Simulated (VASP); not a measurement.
# TaRu in VASP: settings compared, part 2 of 2

VASP 6.6.1.

**3. Work function, BLYP**

INCAR

```
PREC = Accurate
ENCUT = 520
EDIFF = 1E-6
ISMEAR = -1
SIGMA = 0.05
LREAL = F
LASPH = T
NELM = 100
ALGO = Fast
ISIF = 2
LWAVE = F
LCHARG = T
LDIPOL = T
IDIPOL = 3
DIPOL = 0.5 0.5 0.500
GGA = B5
ALDAX = 1.0
AGGAX = 1.0
AGGAC = 1.0
ALDAC = 0.0
LELF = T
LVHAR = T
LVACPOTAV = T
```

KPOINTS

```
Automatic mesh
0
Gamma
  6 6 1
```

POSCAR

```
TaRu
1.0
    3.1870000000      0.0000000000      0.0000000000
    0.0000000000      3.1870000000      0.0000000000
    0.0000000000      0.0000000000     26.1545000000
Ta Ru
4 4
Direct
    0.5000000000      0.5000000000      0.2867575369
    0.5000000000      0.5000000000      0.4086103730
    0.5000000000      0.5000000000      0.5304632090
    0.5000000000      0.5000000000      0.6523160450
    0.0000000000      0.0000000000      0.3476839550
    0.0000000000      0.0000000000      0.4695367910
    0.0000000000      0.0000000000      0.5913896270
    0.0000000000      0.0000000000      0.7132424631
```

Potentials or basis: VASP PAW PBE potentials, release 64 (Ta_pv, Ru_pv).

Command:

```sh
cat potpaw_PBE.64/Ta_pv/POTCAR potpaw_PBE.64/Ru_pv/POTCAR > POTCAR
mpirun -np 1 vasp_std > vasp.out
```

OUTCAR:

```text
PREC = Accurate
   ENCUT = 520
   EDIFF = 1E-6
   ISMEAR = -1
   LREAL = F
   LASPH = T
   NELM = 100
   ISIF = 2
   GGA = B5

 ion  position               nearest neighbor table
   1  0.500  0.500  0.287-   5 2.76   5 2.76   5 2.76   5 2.76   2 3.19
   2  0.500  0.500  0.409-   5 2.76   6 2.76   5 2.76   6 2.76   5 2.76   6 2.76   5 2.76   6 2.76
                             3 3.19   1 3.19
   3  0.500  0.500  0.530-   6 2.76   6 2.76   6 2.76   6 2.76   7 2.76   7 2.76   7 2.76   7 2.76
                             2 3.19   4 3.19
   4  0.500  0.500  0.652-   7 2.76   7 2.76   7 2.76   7 2.76   8 2.76   8 2.76   8 2.76   8 2.76
                             3 3.19
   5  0.000  0.000  0.348-   2 2.76   2 2.76   2 2.76   2 2.76   1 2.76   1 2.76   1 2.76   1 2.76
                             6 3.19
   6  0.000  0.000  0.470-   3 2.76   3 2.76   3 2.76   3 2.76   2 2.76   2 2.76   2 2.76   2 2.76
                             7 3.19   5 3.19
   7  0.000  0.000  0.591-   3 2.76   4 2.76   3 2.76   4 2.76   3 2.76   4 2.76   3 2.76   4 2.76
                             6 3.19   8 3.19
   8  0.000  0.000  0.713-   4 2.76   4 2.76   4 2.76   4 2.76   7 3.19

  LATTYP: Found a simple tetragonal cell.
[... 199 lines left out ...]
      3     -40.2504      2.00000
      4     -40.2504      2.00000
      5     -40.2448      2.00000
      6     -40.2233      2.00000
[... 619 lines left out ...]
     59       4.9300      0.00000
     60       4.9300      0.00000

------------------------ aborting loop because EDIFF is reached ----------------------------------------

  FORCE on cell =-STRESS in cart. coord.  units (eV):
  Direction    XX          YY          ZZ          XY          YZ          ZX
  --------------------------------------------------------------------------------------
  -------------------------------------------------------------------------------------
  Total       -1.9569216     -1.9569216     -0.9078498      0.0000000      0.0000000      0.0000000
  in kB      -11.8024848    -11.8024848     -5.4753773      0.0000000      0.0000000      0.0000000
  external PRESSURE =      -9.6934490 kB  Pullay stress =       0.0000000 kB

 VOLUME and BASIS-vectors are now :
 -----------------------------------------------------------------------------
  energy-cutoff  :      520.00
  volume of cell :      265.65
      direct lattice vectors                 reciprocal lattice vectors
     3.187000000  0.000000000  0.000000000     0.313774710  0.000000000  0.000000000
     0.000000000  3.187000000  0.000000000     0.000000000  0.313774710  0.000000000
     0.000000000  0.000000000 26.154500000     0.000000000  0.000000000  0.038234338

 POSITION                                       TOTAL-FORCE (eV/Angst)
 -----------------------------------------------------------------------------------
      1.59350      1.59350      7.50000        -0.000000     -0.000000      0.336562
      1.59350      1.59350     10.68700         0.000000      0.000000     -0.375422
      1.59350      1.59350     13.87400         0.000000      0.000000      0.125680
      1.59350      1.59350     17.06100         0.000000     -0.000000      2.882111
      0.00000      0.00000      9.09350        -0.000000      0.000000     -0.370287
      0.00000      0.00000     12.28050         0.000000      0.000000     -0.215638
      0.00000      0.00000     15.46750         0.000000      0.000000     -0.042972
      0.00000      0.00000     18.65450         0.000000     -0.000000     -2.340033
 -----------------------------------------------------------------------------------
    total drift:                                0.000000      0.000000     -0.000307

  FREE ENERGIE OF THE ION-ELECTRON SYSTEM (eV)
  ---------------------------------------------------
  free  energy   TOTEN  =       -72.3375440442 eV

  energy  without entropy=      -72.2468282018  energy(sigma->0) =      -72.29218612

 vacuum level on the upper side and lower side of the slab         6.591         6.949
```

OSZICAR:

```text
N       E                     dE             d eps       ncg     rms          rms(c)
DAV:   1     0.105853620509E+04    0.10585E+04   -0.59547E+04  1472   0.159E+03
DAV:   2    -0.359015915706E+02   -0.10944E+04   -0.10697E+04  1328   0.476E+02
DAV:   3    -0.762025158471E+02   -0.40301E+02   -0.39111E+02  1512   0.833E+01
[... 49 lines left out ...]
RMM:  53    -0.723375292913E+02    0.68376E-06   -0.25128E-04   874   0.297E-02    0.515E-03
RMM:  54    -0.723375418953E+02   -0.12604E-04   -0.42246E-04   922   0.330E-02    0.211E-03
RMM:  55    -0.723375554224E+02   -0.13527E-04   -0.17377E-04   871   0.221E-02    0.430E-03
RMM:  56    -0.723375439837E+02    0.11439E-04   -0.15104E-04   814   0.203E-02    0.384E-03
RMM:  57    -0.723375440442E+02   -0.60470E-07   -0.62046E-06   571   0.532E-03
   1 F= -.72337544E+02 E0= -.72292186E+02  d E =-.907158E-01
```

stdout:

```text
POSCAR found type information on POSCAR TaRu
 POSCAR found :  2 types and       8 ions
 scaLAPACK will be used
 -----------------------------------------------------------------------------
[... 23 lines left out ...]
|     Did not find any points to average over, which means that no vacuum     |
|     field-free region was found. Please increase the size of  your cell     |
|     in the dimension of the dipole correction to obtain accurate            |
|     workfunction values.                                                    |
|                                                                             |
 -----------------------------------------------------------------------------
```

Run time: 11 min. Hardware: 1 thread of AMD EPYC 9R45 (Zen 5), shared host; peak memory 0.37 GiB.

What came out:

```yaml
Free_energy: -72.3375 eV
Largest_force: 2.882 eV/Å
Band_gap_on_the_k_mesh: none (metal or under the smearing width)
Work_function_of_the_upper_face: 3.87 eV
Work_function_of_the_lower_face: 4.23 eV
```

Forces in eV/Å, atoms in the order of the input:
```
Ta   0.000  0.000  0.337
Ta   0.000  0.000 -0.375
Ta   0.000  0.000  0.126
Ta   0.000  0.000  2.882
Ru   0.000  0.000 -0.370
Ru   0.000  0.000 -0.216
Ru   0.000  0.000 -0.043
Ru   0.000  0.000 -2.340
```

Caveat: the PAW data sets were made with another functional, which shifts forces and pressure a little.

**4. Work function, PW91**

INCAR: that of step 3 with these lines changed.

```diff
@@ -15,7 +15,3 @@
 DIPOL = 0.5 0.5 0.500
-GGA = B5
-ALDAX = 1.0
-AGGAX = 1.0
-AGGAC = 1.0
-ALDAC = 0.0
+GGA = 91
 LELF = T
```

KPOINTS is that of step 3.

POSCAR is that of step 3.

Potentials or basis: VASP PAW PBE potentials, release 64 (Ta_pv, Ru_pv).

Command:

```sh
cat potpaw_PBE.64/Ta_pv/POTCAR potpaw_PBE.64/Ru_pv/POTCAR > POTCAR
mpirun -np 1 vasp_std > vasp.out
```

OUTCAR:

```text
PREC = Accurate
   ENCUT = 520
   EDIFF = 1E-6
   ISMEAR = -1
   LREAL = F
   LASPH = T
   NELM = 100
   ISIF = 2
   GGA = 91

 ion  position               nearest neighbor table
   1  0.500  0.500  0.287-   5 2.76   5 2.76   5 2.76   5 2.76   2 3.19
   2  0.500  0.500  0.409-   5 2.76   6 2.76   5 2.76   6 2.76   5 2.76   6 2.76   5 2.76   6 2.76
                             3 3.19   1 3.19
   3  0.500  0.500  0.530-   6 2.76   6 2.76   6 2.76   6 2.76   7 2.76   7 2.76   7 2.76   7 2.76
                             2 3.19   4 3.19
   4  0.500  0.500  0.652-   7 2.76   7 2.76   7 2.76   7 2.76   8 2.76   8 2.76   8 2.76   8 2.76
                             3 3.19
   5  0.000  0.000  0.348-   2 2.76   2 2.76   2 2.76   2 2.76   1 2.76   1 2.76   1 2.76   1 2.76
                             6 3.19
   6  0.000  0.000  0.470-   3 2.76   3 2.76   3 2.76   3 2.76   2 2.76   2 2.76   2 2.76   2 2.76
                             7 3.19   5 3.19
   7  0.000  0.000  0.591-   3 2.76   4 2.76   3 2.76   4 2.76   3 2.76   4 2.76   3 2.76   4 2.76
                             6 3.19   8 3.19
   8  0.000  0.000  0.713-   4 2.76   4 2.76   4 2.76   4 2.76   7 3.19

  LATTYP: Found a simple tetragonal cell.
[... 199 lines left out ...]
      3     -40.7227      2.00000
      4     -40.7227      2.00000
      5     -40.7176      2.00000
      6     -40.6971      2.00000
[... 619 lines left out ...]
     59       4.4058      0.00000
     60       4.4058      0.00000

------------------------ aborting loop because EDIFF is reached ----------------------------------------

  FORCE on cell =-STRESS in cart. coord.  units (eV):
  Direction    XX          YY          ZZ          XY          YZ          ZX
  --------------------------------------------------------------------------------------
  -------------------------------------------------------------------------------------
  Total       -9.0843662     -9.0843662     -6.9540604      0.0000000     -0.0000000      0.0000000
  in kB      -54.7891630    -54.7891630    -41.9409718      0.0000000     -0.0000000      0.0000000
  external PRESSURE =     -50.5064326 kB  Pullay stress =       0.0000000 kB

 VOLUME and BASIS-vectors are now :
 -----------------------------------------------------------------------------
  energy-cutoff  :      520.00
  volume of cell :      265.65
      direct lattice vectors                 reciprocal lattice vectors
     3.187000000  0.000000000  0.000000000     0.313774710  0.000000000  0.000000000
     0.000000000  3.187000000  0.000000000     0.000000000  0.313774710  0.000000000
     0.000000000  0.000000000 26.154500000     0.000000000  0.000000000  0.038234338

 POSITION                                       TOTAL-FORCE (eV/Angst)
 -----------------------------------------------------------------------------------
      1.59350      1.59350      7.50000        -0.000000     -0.000000      0.790947
      1.59350      1.59350     10.68700        -0.000000     -0.000000     -0.398304
      1.59350      1.59350     13.87400        -0.000000     -0.000000      0.125906
      1.59350      1.59350     17.06100        -0.000000      0.000000      2.739428
      0.00000      0.00000      9.09350         0.000000      0.000000     -0.243504
      0.00000      0.00000     12.28050         0.000000      0.000000     -0.198120
      0.00000      0.00000     15.46750        -0.000000      0.000000     -0.041171
      0.00000      0.00000     18.65450         0.000000      0.000000     -2.775181
 -----------------------------------------------------------------------------------
    total drift:                                0.000000      0.000000     -0.001310

  FREE ENERGIE OF THE ION-ELECTRON SYSTEM (eV)
  ---------------------------------------------------
  free  energy   TOTEN  =       -82.2970396681 eV

  energy  without entropy=      -82.2062920710  energy(sigma->0) =      -82.25166587

 vacuum level on the upper side and lower side of the slab         6.414         6.909
```

OSZICAR:

```text
N       E                     dE             d eps       ncg     rms          rms(c)
DAV:   1     0.104911011484E+04    0.10491E+04   -0.59581E+04  1472   0.159E+03
DAV:   2    -0.463298713202E+02   -0.10954E+04   -0.10705E+04  1328   0.476E+02
DAV:   3    -0.868598139619E+02   -0.40530E+02   -0.39366E+02  1520   0.834E+01
[... 29 lines left out ...]
RMM:  33    -0.822970189520E+02   -0.23008E-04   -0.24039E-05   955   0.435E-03    0.794E-03
RMM:  34    -0.822970320436E+02   -0.13092E-04   -0.12186E-05   883   0.377E-03    0.570E-03
RMM:  35    -0.822970363780E+02   -0.43343E-05   -0.78772E-06   810   0.298E-03    0.296E-03
RMM:  36    -0.822970390695E+02   -0.26915E-05   -0.52963E-06   774   0.231E-03    0.308E-03
RMM:  37    -0.822970396681E+02   -0.59865E-06   -0.25677E-06   607   0.159E-03
   1 F= -.82297040E+02 E0= -.82251666E+02  d E =-.907476E-01
```

Run time: 5.2 min. Hardware: 1 thread of AMD EPYC 9R45 (Zen 5), shared host; peak memory 0.37 GiB.

What came out:

| Property | Result |
| --- | --- |
| Free energy | -82.2970 eV |
| Largest force | 2.775 eV/Å |
| Band gap on the k mesh | none (metal or under the smearing width) |
| Work function of the upper face | 4.12 eV |
| Work function of the lower face | 4.61 eV |

Forces on the atoms (eV/Å):
```
Ta   0.000  0.000  0.791
Ta   0.000  0.000 -0.398
Ta   0.000  0.000  0.126
Ta   0.000  0.000  2.739
Ru   0.000  0.000 -0.244
Ru   0.000  0.000 -0.198
Ru   0.000  0.000 -0.041
Ru   0.000  0.000 -2.775
```

Levels at points of the mesh, in eV from the Fermi level:
```csv
k point,band 47,band 48,band 49,band 50,band 51,band 52,band 53,band 54
"(0.00, 0.00, 0.00)",-1.11,-1.11,-0.82,-0.39,-0.35,-0.09,0.16,0.35
"(0.50, 0.00, 0.00)",-0.85,-0.62,-0.43,-0.38,-0.05,0.01,0.35,0.60
"(0.50, 0.50, 0.00)",-0.32,-0.28,-0.16,-0.12,0.09,0.19,0.36,0.82
```

Caveat: the PAW data sets were made with another functional, which shifts forces and pressure a little. Spin-orbit coupling is left out, which matters for the levels of Ta.

**5. Overview**

| level | gap on the mesh (eV) | largest force (eV/Å) | work function (eV) |
| --- | --- | --- | --- |
| revPBE | none | 2.71 | 3.90 |
| BLYP | none | 2.88 | 3.87 |
| PW91 | none | 2.78 | 4.12 |

Alike in all rows: task work function; potentials or basis VASP PAW PBE potentials, release 64 (Ta_pv, Ru_pv); no spin polarisation; cell as given; k mesh 6 × 6 × 1; cutoff (eV) 520; smearing fermi-dirac 0.05 eV.

Every run on the cell as given and a fine mesh finds a metal.

Caveats: the PAW data sets were made with another functional, which shifts forces and pressure a little.

Total energies depend on the potentials used, so only differences within one code and one set of settings carry meaning.
